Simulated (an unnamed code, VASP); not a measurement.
## Cross-check of B27P27H (start site: H_i (antibonding, by P)) between VASP and the unnamed code

One calculation is typed for both programs; each brings its own data sets. How far apart do they land? Of the first pair: The structure shown is the start of the unnamed-code relaxation below; VASP solves that cell, so the two are compared at the walk's first step.

Program: the unnamed code. Level of theory: plane waves, with VASP 6.6.1 beside it; r2SCAN. Results are calculated unless marked as measured.

## (1) Starting point

The cell holds 55 atoms: 27 B, 27 P and 1 H. Cell: a = 9.912 Å, b = 9.912 Å, c = 9.912 Å, α = 60.0°, β = 60.0°, γ = 60.0°. It derives from BP (BP (F-43m)). Nearest the centre at fractional (0.189, 0.523, 0.523): H55 at 0.05 Å, P32 at 1.44 Å, B15 at 2.02 Å, B17 at 2.05 Å, B9 at 2.06 Å, P29 at 2.23 Å, P31 at 2.27 Å, P50 at 2.30 Å.

Coordinates:

```cif
data_structure
_symmetry_space_group_name_H-M 'P 1'
_symmetry_Int_Tables_number 1
_cell_length_a 9.9118
_cell_length_b 9.9118
_cell_length_c 9.9118
_cell_angle_alpha 60.000
_cell_angle_beta 60.000
_cell_angle_gamma 60.000
_cell_volume 688.56
loop_
_atom_site_label
_atom_site_type_symbol
_atom_site_fract_x
_atom_site_fract_y
_atom_site_fract_z
_atom_site_occupancy
B1 B 0.00523 0.99554 0.99832 1
B2 B 0.99749 0.99817 0.33151 1
B3 B 0.00551 0.99847 0.66695 1
B4 B 0.99457 0.33777 0.99970 1
B5 B 0.99598 0.33894 0.33354 1
B6 B 0.99924 0.33685 0.66942 1
B7 B 0.99982 0.67121 0.99460 1
B8 B 0.99658 0.67081 0.33627 1
B9 B 0.00122 0.67123 0.66134 1
B10 B 0.33291 0.99522 0.00528 1
B11 B 0.32720 0.00155 0.33602 1
B12 B 0.33116 0.99890 0.67275 1
B13 B 0.32744 0.33618 0.00283 1
B14 B 0.32913 0.33191 0.33337 1
B15 B 0.32874 0.33751 0.66440 1
B16 B 0.33710 0.66413 0.99555 1
B17 B 0.33703 0.66130 0.33603 1
B18 B 0.33413 0.67217 0.66384 1
B19 B 0.66811 0.99459 0.99957 1
B20 B 0.66328 0.00305 0.32962 1
B21 B 0.66586 0.99608 0.67247 1
B22 B 0.66942 0.33259 0.99448 1
B23 B 0.66256 0.33526 0.33816 1
B24 B 0.67278 0.33212 0.66430 1
B25 B 0.66903 0.66914 0.00130 1
B26 B 0.66505 0.66792 0.33834 1
B27 B 0.66782 0.66903 0.66056 1
P28 P 0.25267 0.25322 0.24989 1
P29 P 0.24581 0.25434 0.58595 1
P30 P 0.24928 0.25595 0.91325 1
P31 P 0.25608 0.58093 0.24900 1
P32 P 0.25003 0.58387 0.57803 1
P33 P 0.24645 0.58145 0.92254 1
P34 P 0.25169 0.91059 0.25133 1
P35 P 0.25144 0.91774 0.57736 1
P36 P 0.24974 0.91240 0.92227 1
P37 P 0.58195 0.25078 0.24540 1
P38 P 0.58735 0.24931 0.57788 1
P39 P 0.57767 0.25207 0.91646 1
P40 P 0.58045 0.58620 0.25415 1
P41 P 0.58013 0.58890 0.58401 1
P42 P 0.58117 0.58358 0.91292 1
P43 P 0.58856 0.91439 0.24588 1
P44 P 0.57727 0.91832 0.58460 1
P45 P 0.57990 0.92032 0.91297 1
P46 P 0.91980 0.25365 0.24815 1
P47 P 0.91065 0.25278 0.58588 1
P48 P 0.91920 0.25446 0.91347 1
P49 P 0.91431 0.58507 0.24572 1
P50 P 0.91159 0.58272 0.58825 1
P51 P 0.91561 0.58664 0.91980 1
P52 P 0.91762 0.92024 0.25142 1
P53 P 0.91916 0.91052 0.58544 1
P54 P 0.91674 0.92247 0.91371 1
H55 H 0.18821 0.51724 0.52611 1
```

## (2) the unnamed code: relaxation, r2SCAN

The unnamed code runs on its PAW soft_1 files.

The two programs are compared at the cell with which this relaxation starts, whose forces are those of its first step.

The input, input.yaml:

```yaml
crystal:
  lattice:
    - [0.0, 2.33623097, 2.33623097]
    - [2.33623097, 0.0, 2.33623097]
    - [2.33623097, 2.33623097, 0.0]
  atoms:
    - { symbol: B, position: [0.0, 0.0, 0.0] }
    - { symbol: P, position: [0.75, 0.75, 0.75] }
  supercell: [3, 3, 3]
  defects:
    - { interstitial: { symbol: H, position: [0.189277, 0.522611, 0.522611] } }
basis:
  ecutwfc: 500
  xc_grid: 2
hamiltonian:
  xc: r2scan
  pseudopotentials: { kind: paw, paw: { folder: soft_1 } }
kpoints:
  mp_grid: { grid: [2, 2, 2], shift: [0.5, 0.5, 0.5] }
magnetization:
  spin_polarized: true
  initial_magnetization: 1
  spin_locking: { lock_magnetization: hard }
scf:
  occupations: { method: fixed }
  max_iter: 80
output:
  forces: true
  charged_corrections: { epsilon: 9.31, static_epsilon: 9.42 }
relax:
  f_tol: 0.02
  max_steps: 80
  random_displacement: { amplitude: 0.05, seed: 3116 }
checkpoint:
  write: "../q0_M1.relax.run"
  compress: false
  write_wavefunctions: true
  write_every: 100000
```

On the command line:

```bash
> dft run input.yaml --threads 4 --pin off --max-ram 7536MiB --backend cpu --events-out ev --progress --plain --runs-dir out
```

Numbers of over 12 decimals in the logs are rounded to 6 here.

Output:

```text
Warning: This run holds its total moment fixed (magnetization.spin_locking.lock_magnetization: hard) and mixes its density by anderson or broyden (scf.mixing.algorithm, typed or taken by auto). Slabs with a fixed moment have converged under broyden above another state at the same moment, at the default mixing steps and at smaller ones, and under scf.lower_state_search: standard, light or off a state that such a mixer [...]
Engine: dft, x86_64-unknown-linux-gnu
Pseudopotentials: kind: paw
Pseudopotential: B, paw, valence charge 3, recommended cutoff 500 eV (meta_gga), soft_1/B.paw
Pseudopotential: P, paw, valence charge 5, recommended cutoff 500 eV (meta_gga), soft_1/P.paw
Pseudopotential: H, paw, valence charge 1, recommended cutoff 500 eV (meta_gga), soft_1/H.paw
Functional definition: r2SCAN
  parameter k0 = 0.174
  parameter k1 = 0.065
  parameter a1 = 4.9479
  exchange = r2scan_x(k0 = k0, k1 = k1, a1 = a1)
  correlation = r2scan_c
Crystal: 55 atoms, lattice volume = 688.559 Å³
Basis set: ecut = 500 eV, 17477 PW (Γ), exchange–correlation on 150×150×150 points (8 copies of the dense FFT grid, shifted against one another)
Bands: 164, of which v1, the nominal top of the filled ones, is band 109 counted from 1 (108 counted from 0)
Symmetry: 1 space group operations
k-points: 4 of 8 (time reversal used)
Non-local potential: B, projectors of the file, l = 0: 2, l = 1: 2, l = 2: 1
Non-local potential: P, projectors of the file, l = 0: 2, l = 1: 2, l = 2: 1
Non-local potential: H, projectors of the file, l = 0: 2, l = 1: 1
PAW form: soft (Blöchl's): semilocal exchange-correlation on the pseudo side does not see the compensation charge
PAW frozen core: B, regenerated for the run's functional (the file was generated under x = pbe(κ = 0.804, μ = 0.219515), c = pbe(β = 0.066725))
PAW frozen core: P, regenerated for the run's functional (the file was generated under x = pbe(κ = 0.804, μ = 0.219515), c = pbe(β = 0.066725))
PAW one-centre angular grid: B, 302 points (default); XC on 223 of its mesh's 2233 points in the sphere
PAW one-centre angular grid: P, 302 points (default); XC on 160 Gauss nodes
PAW one-centre angular grid: H, 302 points (default); XC on 160 Gauss nodes
Initial density: superposition of atomic densities (chi_scale 0.1, normalization cell)
Starting moments: Σ|m| = 1 μB on 55 of 55 sites
Initial wavefunctions: pseudopotential atomic-orbital guess
Functional: x = r2scan, c = r2scan; τ floored in thin density (d = 2e-4 eV/Å³)
SCF iter   1: F=—  HF=-24766.872384 eV  |F-HF|=—  |Δ(HF+E_count)|=         —  Δρ=3.73e-2 (↑3.73e-2 ↓3.67e-2)  dr2=3.96e1  dr2_τ=1.10e0  dr2_m=8.46e-2  M=1.000 μB ∫|m|=1.006 μB  β_m=1.20  ethr=3.10e-3  ⟨swp⟩=5.5  Hψ=4808  notcnv=0  defer=413
preconditioner: auto → Resta (q_TF=auto, 2.251 Å⁻¹)  ε∞=4.5  [insulator: Δε(μ)=0.369 eV  Ē_g=11.154 eV  n_scr=136 (ndim 8)  ℏωp=20.8 eV  f_vac=0.000  ε∞_Penn≈4.5]
spin=Collinear: Resta preconditioning applied to the charge; magnetization (m = ρ↑ − ρ↓) channel mixes plain (no charge-response kernel on spin).
SCF iter   2: F=—  HF=-24762.020698 eV  |F-HF|=—  |Δ(HF+E_count)|=    4.85e0  Δρ=2.57e-2 (↑2.57e-2 ↓2.56e-2)  dr2=1.79e1  dr2_τ=3.73e-2  dr2_m=3.86e-3  M=1.000 μB ∫|m|=1.111 μB  β_m=1.20  ethr=3.10e-3  ⟨swp⟩=2.5  Hψ=2071  notcnv=0  defer=407  κ⁻¹=1.0e0(r=1)
SCF iter   3: F=—  HF=-24759.899678 eV  |F-HF|=—  |Δ(HF+E_count)|=    2.12e0  Δρ=9.70e-3 (↑9.59e-3 ↓9.70e-3)  dr2=2.30e0  dr2_τ=8.20e-3  dr2_m=3.24e-3  M=1.000 μB ∫|m|=1.228 μB  β_m=1.20  ethr=3.10e-3  ⟨swp⟩=2.5  Hψ=1852  notcnv=0  defer=404  κ⁻¹=6.5e-2(r=2)
SCF iter   4: F=—  HF=-24759.885087 eV  |F-HF|=—  |Δ(HF+E_count)|=   1.46e-2  Δρ=4.61e-3 (↑4.61e-3 ↓4.61e-3)  dr2=6.19e-1  dr2_τ=1.55e-3  dr2_m=4.76e-4  M=1.000 μB ∫|m|=1.193 μB  β_m=1.20  ethr=1.06e-3  ⟨swp⟩=3.5  Hψ=1718  notcnv=0  defer=426  κ⁻¹=9.2e-3(r=3)
SCF iter   5: F=—  HF=-24759.857314 eV  |F-HF|=—  |Δ(HF+E_count)|=   2.78e-2  Δρ=9.87e-4 (↑9.87e-4 ↓9.87e-4)  dr2=1.35e-2  dr2_τ=3.46e-4  dr2_m=1.42e-3  M=1.000 μB ∫|m|=1.142 μB  β_m=1.20  ethr=2.85e-4  ⟨swp⟩=2.5  Hψ=1662  notcnv=0  defer=428  κ⁻¹=2.4e-4(r=4)
SCF iter   6: F=—  HF=-24759.866976 eV  |F-HF|=—  |Δ(HF+E_count)|=   9.66e-3  Δρ=6.41e-4 (↑6.41e-4 ↓6.22e-4)  dr2=5.28e-3  dr2_τ=1.42e-4  dr2_m=5.89e-5  M=1.000 μB ∫|m|=1.169 μB  β_m=1.20  ethr=6.22e-6  ⟨swp⟩=3.5  Hψ=2046  notcnv=0  defer=428  κ⁻¹=1.3e-4(r=5)
[...]
k-point 2 ↑: bands = [... 105 lower, 6.9211, 7.3132, 7.5033, 7.9034, 10.0034, 10.7161, 10.7784, 10.8462, ... 51 higher]
  k-point 3 ↓: bands = [... 105 lower, 6.9399, 7.3557, 7.5224, 9.0218, 10.0813, 10.7304, 10.7952, 10.8584, ... 51 higher]
--- Relaxed structure (6 steps of the walk, 6 accepted, 0 SCFs on fresh bases) ---
  F+E_penalty+E_count = -24761.27920694 eV   max|allowed force component| = 5.815e-3 eV/Å
  atoms:
    - { symbol: B, position: [-0.000365738, 0.00110338, 9.417633793690352e-5] }
    - { symbol: P, position: [0.249798, 0.251104, 0.250092] }
    - { symbol: B, position: [-0.000329126, 0.00103607, 0.333439] }
    - { symbol: P, position: [0.250232, 0.249442, 0.584006] }
    - { symbol: B, position: [-0.000493691, 0.00121003, 0.666862] }
    - { symbol: P, position: [0.249909, 0.250307, 0.917569] }
    - { symbol: B, position: [-0.000330009, 0.334451, 2.3958887373332072e-5] }
    - { symbol: P, position: [0.250232, 0.585013, 0.248442] }
    - { symbol: B, position: [-0.000222421, 0.334560, 0.333548] }
    - { symbol: P, position: [0.247229, 0.581997, 0.580988] }
    - { symbol: B, position: [-0.000867248, 0.333913, 0.667692] }
    - { symbol: P, position: [0.249509, 0.584289, 0.916153] }
    - { symbol: B, position: [-0.00049376, 0.667874, 0.000198431] }
    - { symbol: P, position: [0.249910, 0.918575, 0.249300] }
    - { symbol: B, position: [-0.00086625, 0.668701, 0.332907] }
    - { symbol: P, position: [0.249508, 0.917162, 0.583275] }
    - { symbol: B, position: [-0.00498383, 0.670410, 0.669396] }
    - { symbol: P, position: [0.249591, 0.917440, 0.916430] }
    - { symbol: B, position: [0.332967, 0.000958764, -4.6967449361112745e-5] }
    - { symbol: P, position: [0.583185, 0.250903, 0.249893] }
    - { symbol: B, position: [0.333091, 0.00121356, 0.333272] }
    - { symbol: P, position: [0.583801, 0.250306, 0.583679] }
    - { symbol: B, position: [0.333036, -5.9006265898720045e-5, 0.666804] }
    - { symbol: P, position: [0.582996, 0.251001, 0.916768] }
    - { symbol: B, position: [0.333092, 0.334287, 0.00019921] }
    - { symbol: P, position: [0.583798, 0.584690, 0.249297] }
    - { symbol: B, position: [0.333919, 0.333916, 0.332906] }
    - { symbol: P, position: [0.582382, 0.584290, 0.583275] }
    - { symbol: B, position: [0.335637, 0.329784, 0.669402] }
    - { symbol: P, position: [0.582661, 0.584371, 0.916429] }
    - { symbol: B, position: [0.333033, 0.667815, -0.00106123] }
    - { symbol: P, position: [0.582997, 0.917778, 0.249989] }
    - { symbol: B, position: [0.335633, 0.670406, 0.328788] }
    - { symbol: P, position: [0.582662, 0.917440, 0.583359] }
    - { symbol: B, position: [0.333589, 0.668371, 0.667359] }
    - { symbol: P, position: [0.582898, 0.917678, 0.916666] }
    - { symbol: B, position: [0.666295, 0.00107974, 6.663396186024073e-5] }
    - { symbol: P, position: [0.916352, 0.251132, 0.250120] }
    - { symbol: B, position: [0.666324, 0.00110624, 0.333401] }
    - { symbol: P, position: [0.916321, 0.251102, 0.583570] }
    - { symbol: B, position: [0.666184, 0.000960001, 0.666735] }
    - { symbol: P, position: [0.916121, 0.250901, 0.916957] }
    - { symbol: B, position: [0.666322, 0.334415, 9.449800178373824e-5] }
    - { symbol: P, position: [0.916323, 0.584580, 0.250091] }
    - { symbol: B, position: [0.666257, 0.334452, 0.333440] }
    - { symbol: P, position: [0.914664, 0.585011, 0.584005] }
    - { symbol: B, position: [0.666429, 0.334286, 0.666863] }
    - { symbol: P, position: [0.915533, 0.584687, 0.917567] }
    - { symbol: B, position: [0.666185, 0.667748, -5.225166833688899e-5] }
    - { symbol: P, position: [0.916121, 0.917968, 0.249893] }
    - { symbol: B, position: [0.666431, 0.667875, 0.333272] }
    - { symbol: P, position: [0.915531, 0.918577, 0.583678] }
    - { symbol: B, position: [0.665164, 0.667814, 0.666803] }
    - { symbol: P, position: [0.916219, 0.917778, 0.916767] }
    - { symbol: H, position: [0.177814, 0.512580, 0.511695] }
```

Elapsed: 2.7 min, on 4 threads of Intel Xeon 6975P-C (Granite Rapids), shared host; peak memory 3.9 GiB.

In the SCF lines HF is the Harris–Foulkes energy and dr2 the Hartree energy of the density residual, in eV; the loop may stop once dr2 is under the threshold and the program's other checks hold. Hψ counts applications of the Hamiltonian.

## (3) VASP: single point, r2SCAN, start cell, pair 1

The same cell, functional and mesh now go to VASP, with its own data sets.

Lines of VASP's logs that name or quote its potential files are left out.

The input, INCAR:

```
SYSTEM = B27P27H
PREC = Accurate
ENCUT = 460
EDIFF = 1E-06
NELM = 200
ISMEAR = 0
SIGMA = 0.01
LREAL = Auto
ALGO = Normal
METAGGA = R2SCAN
LASPH = .TRUE.
NBANDS = 152
ISPIN = 2
MAGMOM = 0 0 0 0 0 0.01 0 0.01 0.03 0 0 0.02 0 0.01 0.03 0.02 0.03 0.09 0 0 0 0 0 0 0 0 0.02 0 0 0 0 0 0 0 0 -0 0 0 -0 0 0 -0 -0 -0 -0 -0 0 0 0 0 0 0 0 -0 0.3
LORBIT = 11
LWAVE = .FALSE.
LCHARG = .FALSE.
ISIF = 2
ISYM = 0
NUPDOWN = 1
GGA_COMPAT = .FALSE.
LMIXTAU = .TRUE.
KPAR = 4
```

The input, POSCAR:

```
B27P27H
1.0
    0.0000000000      7.0086929125      7.0086929125
    7.0086929125      0.0000000000      7.0086929125
    7.0086929125      7.0086929125      0.0000000000
B P H
27 27 1
Direct
    0.0052318600      0.9955427495      0.9983174466
    0.9974944686      0.9981653498      0.3315139540
    0.0055060909      0.9984665472      0.6669535330
    0.9945739526      0.3377706128      0.9996964484
    0.9959817044      0.3389439414      0.3335375125
    0.9992391591      0.3368537514      0.6694169025
    0.9998192245      0.6712111743      0.9946019892
    0.9965755384      0.6708125265      0.3362679788
    0.0012161326      0.6712286526      0.6613373646
    0.3329078659      0.9952216483      0.0052797291
    0.3271962445      0.0015469361      0.3360167194
    0.3311597510      0.9989049313      0.6727522605
    0.3274403699      0.3361845111      0.0028270607
    0.3291330536      0.3319111750      0.3333676520
    0.3287364033      0.3375120767      0.6644046983
    0.3371025852      0.6641253309      0.9955471726
    0.3370343129      0.6612952027      0.3360324142
    0.3341282075      0.6721659886      0.6638443228
    0.6681113809      0.9945880779      0.9995703193
    0.6632795242      0.0030544212      0.3296243007
    0.6658610326      0.9960832212      0.6724741059
    0.6694245359      0.3325889762      0.9944817100
    0.6625601318      0.3352584468      0.3381619839
    0.6727810818      0.3321246956      0.6642986158
    0.6690252460      0.6691361083      0.0012993150
    0.6650520373      0.6679238994      0.3383411900
    0.6678209558      0.6690344489      0.6605609716
    0.2526674406      0.2532203254      0.2498911740
    0.2458141656      0.2543430026      0.5859472018
    0.2492808605      0.2559507204      0.9132508843
    0.2560786330      0.5809292190      0.2490034193
    0.2500324985      0.5838724925      0.5780256106
    0.2464480926      0.5814487881      0.9225430591
    0.2516919377      0.9105889757      0.2513339537
    0.2514392515      0.9177420926      0.5773587958
    0.2497405753      0.9123950899      0.9222725379
    0.5819451717      0.2507787147      0.2453968267
    0.5873521713      0.2493128208      0.5778779368
    0.5776659857      0.2520681848      0.9164636802
    0.5804520259      0.5862025989      0.2541508127
    0.5801304253      0.5888953977      0.5840131749
    0.5811728450      0.5835804266      0.9129151583
    0.5885609559      0.9143881862      0.2458772301
    0.5772743293      0.9183235134      0.5845995182
    0.5799034215      0.9203245285      0.9129663805
    0.9198018205      0.2536486506      0.2481480530
    0.9106476171      0.2527768761      0.5858759331
    0.9191951453      0.2544604996      0.9134728230
    0.9143122091      0.5850686499      0.2457189267
    0.9115901609      0.5827202805      0.5882471313
    0.9156149485      0.5866360606      0.9198041747
    0.9176153215      0.9202372084      0.2514169221
    0.9191626143      0.9105160662      0.5854390471
    0.9167429049      0.9224656553      0.9137115265
    0.1882073471      0.5172393120      0.5261055872
```

The input, KPOINTS:

```
Points of the shifted mesh
8
Reciprocal
 0.2500000000  0.2500000000  0.2500000000 1
 0.2500000000  0.2500000000  0.7500000000 1
 0.2500000000  0.7500000000  0.2500000000 1
 0.2500000000  0.7500000000  0.7500000000 1
 0.7500000000  0.2500000000  0.2500000000 1
 0.7500000000  0.2500000000  0.7500000000 1
 0.7500000000  0.7500000000  0.2500000000 1
 0.7500000000  0.7500000000  0.7500000000 1
```

The projector-augmented-wave data sets are B, P and H (PBE family, release 64).

On the command line:

```bash
> mpirun -np 8 vasp_std
```

Output:

```text
[banner, memory and clock lines left out]
running    8 mpi-ranks, on    1 nodes
[...]
|                                                                             |
|           W    W    AA    RRRRR   N    N  II  N    N   GGGG   !!!           |
|           W    W   A  A   R    R  NN   N  II  NN   N  G    G  !!!           |
|           W    W  A    A  R    R  N N  N  II  N N  N  G       !!!           |
|           W WW W  AAAAAA  RRRRR   N  N N  II  N  N N  G  GGG   !            |
|           WW  WW  A    A  R   R   N   NN  II  N   NN  G    G                |
|           W    W  A    A  R    R  N    N  II  N    N   GGGG   !!!           |
|                                                                             |
|     For optimal performance we recommend to set                             |
|       NCORE = 2 up to number-of-cores-per-socket                            |
|     NCORE specifies how many cores store one orbital (NPAR=cpu/NCORE).      |
|     This setting can greatly improve the performance of VASP for DFT.       |
[...]
|                                                                             |
|     You enforced a specific xc type in the INCAR file but a different       |
|     [... a line on the potential file left out ...]
|     I HOPE YOU KNOW WHAT YOU ARE DOING!                                     |
|                                                                             |

 LDA part: xc-table for (None), standard interpolation
 POSCAR, INCAR and KPOINTS ok, starting setup
[...]
entering main loop
       N       E                     dE             d eps       ncg     rms          rms(c)
DAV:   1     0.490770282398E+03    0.49077E+03   -0.89701E+04  4864   0.118E+03
DAV:   2    -0.448476728468E+03   -0.93925E+03   -0.88790E+03  5912   0.210E+02
DAV:   3    -0.510148789039E+03   -0.61672E+02   -0.60723E+02  6040   0.507E+01
DAV:   4    -0.511570839010E+03   -0.14220E+01   -0.14110E+01  6152   0.809E+00
[...]
DAV:  18    -0.464061296102E+03   -0.53562E-05   -0.12175E-06  3352   0.340E-03    0.425E-03
DAV:  19    -0.464061298578E+03   -0.24753E-05   -0.67185E-07  3152   0.215E-03    0.253E-03
DAV:  20    -0.464061298778E+03   -0.20036E-06   -0.15774E-07  3040   0.127E-03
   1 F= -.46406130E+03 E0= -.46406130E+03  d E =-.453464E-16  mag=     1.0000
```

OUTCAR, selected parts (step 3):

```text
  FREE ENERGIE OF THE ION-ELECTRON SYSTEM (eV)
  ---------------------------------------------------
  free  energy   TOTEN  =      -464.0612987780 eV

  energy  without entropy=     -464.0612987780  energy(sigma->0) =     -464.06129878

 magnetization (x)
# of ion       s       p       d       tot
------------------------------------------
    1        0.000   0.000   0.000   0.000
    2        0.002   0.001   0.000   0.003
    3        0.000   0.000   0.000   0.001
    4        0.002   0.001   0.000   0.002
    5        0.000   0.000   0.000   0.001
    6        0.001   0.002   0.000   0.003
    7        0.000   0.000   0.000   0.000
    8        0.001   0.002   0.000   0.003
    9        0.012   0.025   0.000   0.037
   10        0.002   0.005   0.000   0.007
   11        0.000   0.000   0.000   0.001
   12        0.005   0.015   0.000   0.020
   13        0.000   0.000   0.000   0.001
[...]
--------------------------------------------------
tot          0.296   0.212   0.000   0.509

[... 1 further part left out ...]
```

The run ends at a pressure of -11.80 GPa, with forces up to 1.7 eV/Å.

## (4) Comparison

Known differences besides the potentials themselves: VASP starts from the moments at which the unnamed code ended; VASP keeps PBE cores, the unnamed code makes them for the functional; fixed occupations in the unnamed code, narrow Gaussian smearing in VASP; the cutoff is 500 eV in the unnamed code and 460 eV in VASP (PREC = Accurate, projectors in real space). Total energies have different zeros and are not compared.

Forces on 9 of the 55 atoms, those with the largest forces and the largest differences (eV/Å; atoms numbered as in POSCAR):

```csv
atom,"unnamed code x, y, z","VASP x, y, z"
B2,"0.712, 0.802, 0.854","0.708, 0.799, 0.850"
B15,"-0.350, 1.476, 0.333","-0.349, 1.472, 0.330"
B18,"0.328, 0.601, -0.358","0.333, 0.608, -0.345"
B24,"0.865, -1.039, -0.906","0.862, -1.035, -0.904"
P28,"-0.160, -0.805, -1.455","-0.158, -0.803, -1.453"
P32,"0.843, 0.654, 0.231","0.817, 0.631, 0.207"
P47,"-0.756, 0.860, 0.970","-0.753, 0.852, 0.963"
P52,"-0.698, -0.902, -0.926","-0.695, -0.898, -0.921"
H55,"-0.855, -0.966, -0.934","-0.845, -0.956, -0.923"
```

The forces differ by 4.9 meV/Å r.m.s., which is 0.8 % of the r.m.s. force of 0.603 eV/Å (both taken over all components). Moments aren't recorded for both runs of this pair, so they may hold unlike magnetic states.

## (5) the unnamed code: relaxation, r2SCAN

This run makes the geometry at which the two programs are then compared.

The structure compared here is the end of the unnamed-code relaxation.

This is the run of step 2 again, met here at its other cell.

[end of part 1 of 2]

[Lines on the potential files, build, host, timing and source positions are cut from VASP's logs without a mark.]

[Logs are printed without paths, hosts, clocks, repeated set-up lines and the standing remarks that a program may print on its own settings, such as how far it seeks lower states.]

[Hosts, paths, dates, database ids (printed as entryN), source tags and the programs' standing remarks are cut or masked in the printed files.]

[VASP runs that did not converge can be left out without a line of their own.]
